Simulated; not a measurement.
# GdIn (P4/mmm): convergence with scf convergence dr2 threshold

Aim: find how far scf convergence dr2 threshold must go before the results for GdIn settle, at r2SCAN. This setting moves, with any that are tied to it; all else stays.

All numbers are computed with an electronic-structure code; they aren't measurements. Logs are shortened: lines on timing, memory, paths and dates and some standing lists are left out, and cuts for length are marked.

**1. The structure**

The structure is tetragonal, space group P4/mmm (No. 123). Conventional cell: a = 3.830 Å, b = 3.830 Å, c = 3.640 Å, α = 90.00°, β = 90.00°, γ = 90.00°. Gd (site symmetry 4/mmm) is surrounded by 8 In at 3.26 Å and 2 Gd at 3.64 Å. Around In (site symmetry 4/mmm) lie 8 Gd at 3.26 Å and 2 In at 3.64 Å.

**2. With scf convergence dr2 threshold 0.01**

Input file input.yaml:

```yaml
crystal:
  lattice:
    - [3.83, 0.0, 0.0]
    - [0.0, 3.83, 0.0]
    - [0.0, 0.0, 3.64]
  atoms:
    - { symbol: Gd, position: [0.0, 0.0, 0.0], spin: 7.0 }
    - { symbol: In, position: [0.5, 0.5, 0.5] }
hamiltonian:
  xc: r2scan
  pseudopotentials: { kind: paw, level: accurate }
magnetization:
  spin_polarized: true
kpoints:
  mp_grid: { grid: [6, 6, 6] }
scf:
  occupations: { method: fermi_dirac, width: 0.05 }
  convergence: { dr2_threshold: 0.01 }
output:
  forces: true
  stress: true
  eigenvalues: true
```

Potentials or basis: built-in PAW earlier set.

Started as:

```sh
dft run input.yaml --threads 2 --pin off --max-ram 5632MiB --backend cpu --events-out ev --progress --plain --runs-dir out
```

Run time: 10 s. Hardware: 2 threads of Intel Xeon Platinum 8559C (Emerald Rapids), shared host; peak memory 1.1 GiB.

Results:

* Free energy: -18335.7270 eV
* Pressure: 0.9 GPa
* Band gap on the k mesh: none (metal or under the smearing width)
* Net moment: 7.38 μB per cell
* Absolute moment: 7.59 μB per cell
* Site moments: Gd +7.25; In -0.08 μB

**3. With scf convergence dr2 threshold 0.001**

Changes to input.yaml since step 2:

```diff
@@ -17,3 +17,3 @@
   occupations: { method: fermi_dirac, width: 0.05 }
-  convergence: { dr2_threshold: 0.01 }
+  convergence: { dr2_threshold: 0.001 }
 output:
```

Potentials or basis: built-in PAW earlier set.

Started as:

```sh
dft run input.yaml --threads 2 --pin off --max-ram 5632MiB --backend cpu --events-out ev --progress --plain --runs-dir out
```

Wall time 13 s (2 threads of Intel Xeon Platinum 8559C (Emerald Rapids), shared host); peak memory 1.1 GiB.

Results:

```
Free energy            : -18335.7272 eV
Pressure               : 0.9 GPa
Band gap on the k mesh : none (metal or under the smearing width)
Net moment             : 7.39 μB per cell
Absolute moment        : 7.60 μB per cell
Site moments           : Gd +7.26; In -0.08 μB
```

**4. With scf convergence dr2 threshold 0.0001**

Changes to input.yaml since step 3:

```diff
@@ -17,3 +17,3 @@
   occupations: { method: fermi_dirac, width: 0.05 }
-  convergence: { dr2_threshold: 0.001 }
+  convergence: { dr2_threshold: 0.0001 }
 output:
```

Started as:

```sh
dft run input.yaml --threads 2 --pin off --max-ram 5632MiB --backend cpu --events-out ev --progress --plain --runs-dir out
```

Run time: 11 s. Hardware: 2 threads of Intel Xeon Platinum 8559C (Emerald Rapids), shared host; peak memory 1.1 GiB.

What came out:

* Free energy: -18335.7272 eV
* Pressure: 0.9 GPa
* Band gap on the k mesh: none (metal or under the smearing width)
* Net moment: 7.39 μB per cell
* Absolute moment: 7.60 μB per cell
* Site moments: Gd +7.26; In -0.08 μB

**5. With scf convergence dr2 threshold 1e-05**

Changes to input.yaml since step 4:

```diff
@@ -17,3 +17,3 @@
   occupations: { method: fermi_dirac, width: 0.05 }
-  convergence: { dr2_threshold: 0.0001 }
+  convergence: { dr2_threshold: 1.0e-05 }
 output:
```

Started as:

```sh
dft run input.yaml --threads 2 --pin off --max-ram 5632MiB --backend cpu --events-out ev --progress --plain --runs-dir out
```

It took 12 s on 2 threads of Intel Xeon Platinum 8559C (Emerald Rapids), shared host; peak memory 1.1 GiB.

Results:

| Quantity | Value |
| --- | --- |
| Free energy | -18335.7272 eV |
| Pressure | 1.0 GPa |
| Band gap on the k mesh | none (metal or under the smearing width) |
| Net moment | 7.39 μB per cell |
| Absolute moment | 7.59 μB per cell |
| Site moments | Gd +7.26; In -0.08 μB |

**6. With scf convergence dr2 threshold 1e-06**

Changes to input.yaml since step 5:

```diff
@@ -17,3 +17,3 @@
   occupations: { method: fermi_dirac, width: 0.05 }
-  convergence: { dr2_threshold: 1.0e-05 }
+  convergence: { dr2_threshold: 1.0e-06 }
 output:
```

Potentials or basis: built-in PAW earlier set.

Started as:

```sh
dft run input.yaml --threads 2 --pin off --max-ram 5632MiB --backend cpu --events-out ev --progress --plain --runs-dir out
```

Wall time 13 s (2 threads of Intel Xeon Platinum 8559C (Emerald Rapids), shared host); peak memory 1.1 GiB.

Results (log left out):

```
Free energy            : -18335.7272 eV
Pressure               : 1.0 GPa
Band gap on the k mesh : none (metal or under the smearing width)
Net moment             : 7.39 μB per cell
Absolute moment        : 7.59 μB per cell
Site moments           : Gd +7.26; In -0.08 μB
```

**7. With scf convergence dr2 threshold 1e-07**

Changes to input.yaml since step 6:

```diff
@@ -17,3 +17,3 @@
   occupations: { method: fermi_dirac, width: 0.05 }
-  convergence: { dr2_threshold: 1.0e-06 }
+  convergence: { dr2_threshold: 1.0e-07 }
 output:
```

Started as:

```sh
dft run input.yaml --threads 2 --pin off --max-ram 5632MiB --backend cpu --events-out ev --progress --plain --runs-dir out
```

Wall time 14 s (2 threads of Intel Xeon Platinum 8559C (Emerald Rapids), shared host); peak memory 1.1 GiB.

The run converged. Its results:

- Free energy: -18335.7272 eV
- Pressure: 1.0 GPa
- Band gap on the k mesh: none (metal or under the smearing width)
- Net moment: 7.39 μB per cell
- Absolute moment: 7.59 μB per cell
- Site moments: Gd +7.26; In -0.08 μB

**8. With scf convergence dr2 threshold 1e-09**

Changes to input.yaml since step 7:

```diff
@@ -17,3 +17,3 @@
   occupations: { method: fermi_dirac, width: 0.05 }
-  convergence: { dr2_threshold: 1.0e-07 }
+  convergence: { dr2_threshold: 1.0e-09 }
 output:
```

Started as:

```sh
dft run input.yaml --threads 2 --pin off --max-ram 5632MiB --backend cpu --events-out ev --progress --plain --runs-dir out
```

Run time: 15 s. Hardware: 2 threads of Intel Xeon Platinum 8559C (Emerald Rapids), shared host; peak memory 1.1 GiB.

The run converged. Its results:

```yaml
Free_energy: -18335.7272 eV
Pressure: 1.0 GPa
Band_gap_on_the_k_mesh: none (metal or under the smearing width)
Net_moment: 7.39 μB per cell
Absolute_moment: 7.59 μB per cell
Site_moments: Gd +7.26; In -0.08 μB
```

**9. With scf convergence dr2 threshold 1e-11**

Changes to input.yaml since step 8:

```diff
@@ -17,3 +17,3 @@
   occupations: { method: fermi_dirac, width: 0.05 }
-  convergence: { dr2_threshold: 1.0e-09 }
+  convergence: { dr2_threshold: 1.0e-11 }
 output:
```

Potentials or basis: built-in PAW earlier set.

Started as:

```sh
dft run input.yaml --threads 2 --pin off --max-ram 5632MiB --backend cpu --events-out ev --progress --plain --runs-dir out
```

Log:

```text
Warning: RAYON_NUM_THREADS=2 ignored (pool sized by the plan → 2); use --threads N
Engine: dft, x86_64-unknown-linux-gnu
Pseudopotentials: kind: paw, level: accurate
Pseudopotential: Gd, paw, valence charge 18, recommended cutoff 710 eV (high), Gd.paw
Pseudopotential: In, paw, valence charge 21, recommended cutoff 620 eV (normal), In.paw#accurate
Functional definition: r2SCAN
  parameter k0 = 0.174
  parameter k1 = 0.065
  parameter a1 = 4.9479
  exchange = r2scan_x(k0 = k0, k1 = k1, a1 = a1)
  correlation = r2scan_c
Crystal: 2 atoms, lattice volume = 53.395 Å³
Basis set: ecut = 710 eV, 2307 PW (Γ), exchange–correlation on 192×192×180 points (64 copies of the dense FFT grid, shifted against one another)
Bands: 28, of which v1, the nominal top of the filled ones, is band 20 counted from 1 (19 counted from 0)
Symmetry: 16 space group operations
Space group: P4/mmm (ITA 123), of the structure as read, at distance tolerance 3.8e-5 Å
Magnetic group: BNS 123.339 (UNI 999), of the structure as read, at distance tolerance 3.8e-5 Å
k-points: 40 of 216
Non-local potential: Gd, projectors of the file, l = 0: 2, l = 1: 2, l = 2: 2, l = 3: 3
Non-local potential: In, projectors of the file, l = 0: 3, l = 1: 3, l = 2: 3, l = 3: 2
PAW form: soft (Blöchl's): semilocal exchange-correlation on the pseudo side does not see the compensation charge
PAW frozen core: Gd, regenerated for the run's functional (the file was generated under x = pbe(κ = 0.804, μ = 0.2195149727645171), c = pbe(β = 0.06672455060314922))
PAW frozen core: In, regenerated for the run's functional (the file was generated under x = pbe(κ = 0.804, μ = 0.2195149727645171), c = pbe(β = 0.06672455060314922))
PAW one-centre angular grid: Gd, 2702 points (default); XC on 160 Gauss nodes
PAW one-centre angular grid: In, 590 points (default); XC on 293 of its mesh's 1535 points in the sphere
Initial density: superposition of atomic densities (chi_scale 0.1, normalization cell)
Starting moments: Σ|m| = 7 μB on 1 of 2 sites
Initial wavefunctions: pseudopotential atomic-orbital guess
Functional: x = r2scan, c = r2scan; τ floored in thin density (d = 2e-4 eV/Å³)
iter 1 solved again at ethr=9.28e-4 eV; its pass at ethr=3.10e-3 eV (dr2=3.62e-1 eV) is discarded
SCF iter   1: F=—  HF=-18335.471697 eV  |F-HF|=—  |Δ(HF+E_count)|=         —  Δρ=2.89e-2 (↑2.29e-2 ↓2.89e-2)  dr2=3.40e-1  dr2_τ=1.21e-2  dr2_m=2.72e-1  M=7.147 μB ∫|m|=7.247 μB  β_m=1.00  ethr=9.28e-4  ⟨swp⟩=2.9  Hψ=13683  notcnv=0
[... 18 lines left out ...]
SCF iter  17: F=—  HF=-18335.727190 eV  |F-HF|=—  |Δ(HF+E_count)|=   1.71e-9  Δρ=7.95e-7 (↑7.31e-7 ↓7.95e-7)  dr2=9.22e-10  dr2_τ=5.50e-12  dr2_m=1.55e-11  M=7.390 μB ∫|m|=7.593 μB  β_m=1.00  ethr=4.95e-12  ⟨swp⟩=2.0  Hψ=3534  notcnv=0  defer=29  κ⁻¹=1.9e-6(r=8)
SCF iter  18: F=—  HF=-18335.727190 eV  |F-HF|=—  |Δ(HF+E_count)|=  3.89e-10  Δρ=4.23e-7 (↑3.71e-7 ↓4.23e-7)  dr2=2.34e-10  dr2_τ=2.92e-12  dr2_m=7.03e-12  M=7.390 μB ∫|m|=7.593 μB  β_m=1.00  ethr=2.37e-12  ⟨swp⟩=2.0  Hψ=3533  notcnv=0  defer=29  κ⁻¹=1.8e-5(r=8)
SCF iter  19: F=—  HF=-18335.727190 eV  |F-HF|=—  |Δ(HF+E_count)|=  1.89e-10  Δρ=2.56e-7 (↑2.20e-7 ↓2.56e-7)  dr2=8.62e-11  dr2_τ=1.37e-12  dr2_m=2.03e-12  M=7.390 μB ∫|m|=7.593 μB  β_m=1.00  ethr=1.00e-12  ⟨swp⟩=2.2  Hψ=3490  notcnv=0  defer=29  κ⁻¹=1.0e-5(r=8)
SCF iter  20: F=—  HF=-18335.727190 eV  |F-HF|=—  |Δ(HF+E_count)|=  5.82e-11  Δρ=1.13e-7 (↑1.13e-7 ↓1.07e-7)  dr2=1.87e-11  dr2_τ=2.02e-13  dr2_m=1.81e-13  M=7.390 μB ∫|m|=7.593 μB  β_m=1.00  ethr=1.00e-12  ⟨swp⟩=2.2  Hψ=2968  notcnv=0  defer=29  κ⁻¹=2.2e-5(r=8)
SCF iter  21: F=-18335.727190 eV  HF=-18335.727190 eV  |F-HF|=0.00e0  |Δ(HF+E_count)|=  1.46e-11  Δρ=6.87e-8 (↑5.72e-8 ↓6.87e-8)  dr2=6.02e-12  dr2_τ=4.73e-14  dr2_m=1.25e-13  M=7.390 μB ∫|m|=7.593 μB  ethr=1.00e-12  ⟨swp⟩=8.2  Hψ=10571  notcnv=0
SCF 1 converged in 21 iterations: F = -18335.727190 eV  dr2 = 6.02e-12
this state was not tested for a lower state beside it, because the mixer in use, unlike msr1, does not test its closes by its own steps (another_mixer; see scf.mixing.algorithm and scf.lower_state_search)
SCF converged after 21 iterations
Magnetization: 7.3900 μB (23.1950 up, 15.8050 down)
Absolute magnetization: 7.5921 μB (∫|ρ↑−ρ↓|, with the PAW one-centre terms)
Spin contamination: 0.0592 ħ² per cell (⟨S²⟩ above its minimum at these occupations)
Per-site moments (μB) at R_I (Å): [(7.257384599738401, 1.3459673362725042), (-0.07602029588335395, 1.3459673362725042)]
Free energy (F): -18335.727190 eV
Harris-Foulkes:  -18335.727190 eV  (|F-HF|=0.00e0)
Internal energy: -18335.715829 eV  (E = F + TS)
E sigma→0 (E₀):  -18335.721509 eV
Entropy (-TS):   -0.011360 eV (-5.680 meV/atom)
Fermi energy:    13.882131 eV
--- Per-component energies (eV) ---
  E_band       = -587.134159
  E_kinetic    = 824.526074
  E_local      = -7648.221532  (includes V_loc(G=0)·N_el)
  E_nonlocal   = 2392.769260
  E_hartree    = 2677.918779
  E_xc         = -1281.505328
  E_vxc        = -514.301278  (∫ρ·V_xc dr)
  E_paw        = -9991.990479  (= ΣΔE_a, less E_core_relax)
  E_vpaw       = -1024.939765  (= ΣTr[D̂ρ^β], less what the cores' own moments, if any, meet on the grid)
  E_core_relax = -0.000341  (the energy of the cores' relaxation)
  E_aug_tail   = 0.000374  (compensation charges beyond the density's cutoff)
  E_vtau       = 27.195099  (kinetic-family band-sum trace: ∫τ·v_τ [+ j·A + Jᵃ·Aᵃ] dr)
  E_ewald      = -5308.884220
  E_core_change = -0.328415  (= ΣΔE_core)
  E_smearing   = -0.011360  (= −TS)
  E_closure    = 0.000000  (closes the sum)
  Σ components = -18335.727190   (vs F -18335.727190, Δ=0.00e0)
--- Forces (eV/Å), atoms counted from 1 ---
  atom   1  Gd     0.00000000     0.00000000     0.00000000
  atom   2  In     0.00000000     0.00000000     0.00000000
  max |Σ_I F_I| component: 1.58e-29 eV/Å
--- Stress (GPa, compression-positive) ---
        1.512068       0.000000       0.000000
        0.000000       1.512068       0.000000
        0.000000       0.000000      -0.139366
  P = ⅓ Tr σ = 0.9616 GPa (9.616 kbar)
--- Band table (eV; the first three rows and the last of 80) ---
  k-point 0 ↑: bands = ["-104.6907", "-62.1965", "-62.1835", "-62.1835", "-33.4588", "-10.1148", "-10.1148", "-10.0566", "-1.1779", "-1.1348", "-1.0642", "-1.0552", "-1.0552", "5.3343", "8.2120", "8.2120", "8.2291", "8.2291", "8.2311", "8.2315", "8.2609", "12.7633", "12.9029", "16.8773", "16.8773", "17.2288", "17.5963", "17.5963"]
  k-point 1 ↑: bands = ["-104.6907", "-62.1968", "-62.1834", "-62.1834", "-33.4536", "-10.1569", "-10.1072", "-10.1072", "-1.1318", "-1.1297", "-1.0649", "-1.0649", "-1.0617", "5.7522", "8.2101", "8.2236", "8.2236", "8.2261", "8.2335", "8.2335", "8.2596", "12.6803", "13.0313", "15.6313", "15.6313", "16.6695", "17.2572", "19.0186"]
  k-point 2 ↑: bands = ["-104.6906", "-62.1973", "-62.1834", "-62.1834", "-33.4432", "-10.3508", "-10.0919", "-10.0919", "-1.1195", "-1.0842", "-1.0842", "-1.0569", "-1.0393", "6.9093", "8.1857", "8.2155", "8.2361", "8.2361", "8.2551", "8.2551", "8.2571", "11.1337", "13.3201", "14.5314", "14.5314", "17.3154", "17.3647", "20.9099"]
  k-point 39 ↓: bands = ["-104.6920", "-62.1965", "-62.1846", "-62.1846", "-29.5442", "-7.6068", "-7.5648", "-7.5648", "-1.1059", "-1.1059", "-1.0866", "-0.9480", "-0.9329", "11.0017", "11.1960", "11.2109", "11.2109", "15.3225", "15.3232", "15.3232", "15.3813", "15.4029", "15.4029", "15.6489", "19.2138", "19.2138", "19.6046", "20.4221"]
```

It took 17 s on 2 threads of Intel Xeon Platinum 8559C (Emerald Rapids), shared host; peak memory 1.1 GiB.

Results:

```
Free energy            : -18335.7272 eV
Pressure               : 1.0 GPa
Band gap on the k mesh : none (metal or under the smearing width)
Net moment             : 7.39 μB per cell
Absolute moment        : 7.59 μB per cell
Site moments           : Gd +7.26; In -0.08 μB
```

**10. Result**

```csv
scf convergence dr2 threshold,"energy less the tightest run, at zero smearing (meV/atom)",absolute moment (μB),SCF cycles,CPU time (s),peak memory (GiB)
0.01,0.11,7.59,7,19,1.1
0.001,0.02,7.60,9,24,1.1
0.0001,0.02,7.60,9,20,1.1
1e-05,0.00,7.59,11,22,1.1
1e-06,0.00,7.59,12,24,1.1
1e-07,0.00,7.59,14,26,1.1
1e-09,0.00,7.59,18,29,1.1
1e-11,0.00,7.59,21,32,1.1
```

Against the tightest run, the energy stays within 1 meV/atom from 0.01 on; the absolute moment stays within 0.02 μB from 0.01 on. The tightest run that finished is the yardstick and may itself not be fully converged.

Caveats: the magnetic or orbital state may not be the lowest; spin-orbit coupling is left out, which moves the levels of the heavy elements; without U or exact exchange the f levels are misplaced, which can shift volumes; the PAW data sets come from PBE, with cores solved anew for the run's functional, which leaves a small shift of forces and pressure.
